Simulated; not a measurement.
Input file:

```yaml
crystal:
  lattice:
    - [3.6646491285, 0.0, 0.0]
    - [-1.8323245642, 3.1736792412, 0.0]
    - [0.0, 0.0, 31.9155374534]
  atoms:
    - { symbol: S, position: [0.0, 0.0, 0.4535123757] }
    - { symbol: Sn, position: [0.3333333333, 0.6666666667, 0.5000147046] }
    - { symbol: S, position: [0.6666666667, 0.3333333333, 0.5465163379] }
  periodic: [true, true, false]
basis:
  ecutwfc: 420
kpoints:
  mp_grid: { grid: [9, 9, 1] }
  band_path:
    path:
      - [0, 0, 0]
      - [0.5, 0, 0]
      - [0.3333333333333, 0.3333333333333, 0]
      - [0, 0, 0]
    npoints: 8
hamiltonian:
  xc: pbe
  dispersion: d3bj
scf:
  occupations: { method: gaussian, width: 0.02 }
output:
  forces: true
  stress: true
  eigenvalues: true
efield:
  axis: 3
  amplitude: -0.2
```

Command:
```bash
dft run input.yaml --threads 1 --pin off --max-ram 3072MiB --backend cpu --events-out ev --progress --plain --runs-dir out
```

Theory: DFT PBE+D3(BJ), scalar-relativistic, plane waves, PAW.

Part of what the program printed, abridged:

```
Pseudopotentials: kind: paw
Pseudopotential: S, paw, valence charge 6, recommended cutoff 420 eV (normal)
Pseudopotential: Sn, paw, valence charge 14, recommended cutoff 420 eV (normal)
Functional definition: PBE
Crystal: 3 atoms, lattice volume = 371.191 Å³
Basis set: ecut = 420 eV, 7223 PW (Γ), exchange–correlation on 50×50×432 points (8 copies of the dense FFT grid, shifted against one another)
Bands: 17, of which v1, the nominal top of the filled ones, is band 13 counted from 1 (12 counted from 0)
Symmetry: 6 space group operations
k-points: 12 of 81 (time reversal used)
Initial density: superposition of atomic densities (neutral atoms: chi_scale 0, normalization atom, screened)
Initial wavefunctions: pseudopotential atomic-orbital guess
Functional: x = pbe(κ = 0.804, μ = 0.21951497), c = pbe(β = 0.06672455)
SCF iter   1: F=—  HF=-7830.687475 eV  |F-HF|=—  |Δ(HF+E_count)|=         —  Δρ=1.82e-2  dr2=1.80e0  ethr=3.10e-3  p=-0.064 e·Å  V_vac-E_F(+/−)=5.18/7.66 eV  ⟨swp⟩=15.6  Hψ=2061  notcnv=0
efield: sawtooth ramp at fractional position 0.7813 (placed from the atoms, in the widest stretch of the axis that holds none; the zero of the levels goes with the place), width 0.4373; the density the first Hamiltonian is built on has a dipole p = -0.064 e·Å; `efield.dipole_correction` is off, so that where the cell repeats along the axis the dipole's images put a field D = -3.11e-2 V/Å through it; the planar-averaged density in the ramp window peaks in size at 3.3e-8 e/Å³
SCF iter   2: F=—  HF=-7830.258585 eV  |F-HF|=—  |Δ(HF+E_count)|=   4.29e-1  Δρ=8.65e-3  dr2=4.11e-1  ethr=3.10e-3  p=-0.056 e·Å  V_vac-E_F(+/−)=4.96/7.57 eV  ⟨swp⟩=4.9  Hψ=680  notcnv=0
SCF iter   3: F=—  HF=-7830.185662 eV  |F-HF|=—  |Δ(HF+E_count)|=   7.29e-2  Δρ=4.54e-3  dr2=1.04e-1  ethr=1.58e-3  p=-0.075 e·Å  V_vac-E_F(+/−)=4.62/6.93 eV  ⟨swp⟩=4.1  Hψ=476  notcnv=0
SCF iter   4: F=—  HF=-7830.190324 eV  |F-HF|=—  |Δ(HF+E_count)|=   4.66e-3  Δρ=2.77e-3  dr2=1.63e-1  ethr=4.00e-4  p=-0.028 e·Å  V_vac-E_F(+/−)=4.38/7.43 eV  ⟨swp⟩=4.3  Hψ=484  notcnv=0
SCF iter   5: F=—  HF=-7830.173864 eV  |F-HF|=—  |Δ(HF+E_count)|=   1.65e-2  Δρ=1.32e-3  dr2=1.74e-2  ethr=4.00e-4  p=-0.072 e·Å  V_vac-E_F(+/−)=4.77/7.12 eV  ⟨swp⟩=4.0  Hψ=400  notcnv=0
SCF iter   6: F=—  HF=-7830.172655 eV  |F-HF|=—  |Δ(HF+E_count)|=   1.21e-3  Δρ=5.77e-4  dr2=3.58e-3  ethr=6.69e-5  p=-0.066 e·Å  V_vac-E_F(+/−)=4.69/7.14 eV  ⟨swp⟩=2.8  Hψ=332  notcnv=0
SCF iter   7: F=—  HF=-7830.172528 eV  |F-HF|=—  |Δ(HF+E_count)|=   1.27e-4  Δρ=1.24e-4  dr2=4.38e-5  ethr=1.38e-5  p=-0.062 e·Å  V_vac-E_F(+/−)=4.64/7.16 eV  ⟨swp⟩=2.8  Hψ=361  notcnv=0
SCF iter   8: F=—  HF=-7830.172656 eV  |F-HF|=—  |Δ(HF+E_count)|=   1.28e-4  Δρ=6.24e-5  dr2=1.40e-5  ethr=1.68e-7  p=-0.061 e·Å  V_vac-E_F(+/−)=4.64/7.16 eV  ⟨swp⟩=3.2  Hψ=438  notcnv=0
SCF iter   9: F=—  HF=-7830.172659 eV  |F-HF|=—  |Δ(HF+E_count)|=   2.90e-6  Δρ=4.43e-5  dr2=7.88e-6  ethr=5.38e-8  p=-0.061 e·Å  V_vac-E_F(+/−)=4.63/7.16 eV  ⟨swp⟩=2.7  Hψ=403  notcnv=0
SCF iter  10: F=—  HF=-7830.172656 eV  |F-HF|=—  |Δ(HF+E_count)|=   2.98e-6  Δρ=1.89e-5  dr2=1.22e-6  ethr=3.03e-8  p=-0.061 e·Å  V_vac-E_F(+/−)=4.64/7.16 eV  ⟨swp⟩=2.5  Hψ=387  notcnv=0
SCF iter  11: F=—  HF=-7830.172655 eV  |F-HF|=—  |Δ(HF+E_count)|=   6.04e-7  Δρ=5.89e-6  dr2=1.43e-7  ethr=4.71e-9  p=-0.061 e·Å  V_vac-E_F(+/−)=4.64/7.16 eV  ⟨swp⟩=2.5  Hψ=399  notcnv=0
SCF iter  12: F=-7830.172655 eV  HF=-7830.172655 eV  |F-HF|=2.63e-8  |Δ(HF+E_count)|=   4.56e-8  Δρ=1.22e-6  dr2=2.80e-8  ethr=3.85e-10  p=-0.061 e·Å  V_vac-E_F(+/−)=4.64/7.16 eV  ⟨swp⟩=9.4  Hψ=1188  notcnv=0
SCF 1 converged in 12 iterations: F = -7830.172655 eV  dr2 = 2.80e-8
efield: sawtooth ramp at fractional position 0.7813 (kept from the solve that this one continues, or follows in the run), width 0.4373; the density the first Hamiltonian is built on has a dipole p = -0.061 e·Å; `efield.dipole_correction` is off, so that where the cell repeats along the axis the dipole's images put a field D = -3.00e-2 V/Å through it; the planar-averaged density in the ramp window peaks in size at 4.8e-8 e/Å³
SCF converged after 12 iterations
Free energy (F): -7830.172655 eV
Harris-Foulkes:  -7830.172655 eV  (|F-HF|=2.63e-8)
Internal energy: -7830.172655 eV  (E = F + TS)
E sigma→0 (E₀):  -7830.172655 eV
Fermi energy:    -5.953806 eV
Dipole field:    D = -0.029932 V/Å  (p = -0.061401 e·Å, saw-weighted)
Work function:   not extracted (applied field tilts the vacuum); planar V_es + V_field profile in the machine report
Levels:          The Fermi level and band energies are counted from a zero that moves with the ramp; work functions are not
--- Per-component energies (eV) ---
  E_band       = -458.880265
  E_kinetic    = 399.939528
  E_local      = -36224.816916  (includes V_loc(G=0)·N_el)
  E_nonlocal   = 26.944041
  E_hartree    = 17991.165545
  E_xc         = -574.358864
  E_vxc        = -268.257928  (∫ρ·V_xc dr)
  E_paw        = -5343.280554  (= ΣΔE_a)
  E_vpaw       = -375.016507  (= ΣTr[D̂ρ^β])
  E_aug_tail   = 0.000003  (compensation charges beyond the density's cutoff)
  E_efield     = -0.012280  (sawtooth field / dipole correction)
  E_vefield    = -0.012311  (∫n·V_field dr)
  E_ewald      = 15894.942484
  E_disp       = -0.695642  (pairwise vdW)
  E_smearing   =  0.000000  (= −TS)
--- Forces (eV/Å), atoms counted from 1 ---
  atom   1  S      0.00000000     0.00000000     0.03558911
  atom   2  Sn     0.00000000     0.00000000    -0.07115275
  atom   3  S      0.00000000     0.00000000     0.03552960
--- 2D stress c σ (N/m, compression-positive) ---
       -0.002359       0.000000       0.000000
        0.000000      -0.002359       0.000000
        0.000000       0.000000       0.000000
  P = ½ c Tr σ = -0.0024 N/m
--- Band table (eV; the first three rows and the last of 12) ---
  k-point 0: bands = ["-27.5428", "-27.5428", "-27.5000", "-27.4757", "-27.4757", "-20.1814", "-18.4466", "-11.6782", "-7.6320", "-7.2353", "-7.2353", "-6.8565", "-6.8565", "-4.3365", "-2.9068", "-1.3043", "-1.3043"]
  k-point 1: bands = ["-27.5496", "-27.5355", "-27.4947", "-27.4808", "-27.4756", "-20.0465", "-18.3488", "-11.7130", "-8.1492", "-7.5923", "-7.5662", "-7.3609", "-6.7712", "-3.9059", "-2.3102", "-1.4642", "-1.0139"]
  k-point 2: bands = ["-27.5699", "-27.5199", "-27.4946", "-27.4772", "-27.4722", "-19.6557", "-18.0972", "-11.9759", "-9.4942", "-8.2805", "-8.1716", "-7.4220", "-6.8092", "-4.0129", "-1.9077", "-0.7194", "-0.4568"]
  k-point 11: bands = ["-27.5616", "-27.5613", "-27.4777", "-27.4776", "-27.4512", "-17.8698", "-17.8332", "-13.6399", "-10.3047", "-10.2973", "-9.8935", "-7.4319", "-7.4064", "-4.1092", "-0.6561", "-0.6388", "0.7762"]
```

The calculation finished and met its thresholds.

Run time: the PBE+D3(BJ) single point behind this (3 atoms in its input) took 11 s (wall time) on one thread (processor not recorded). The program was a development build.
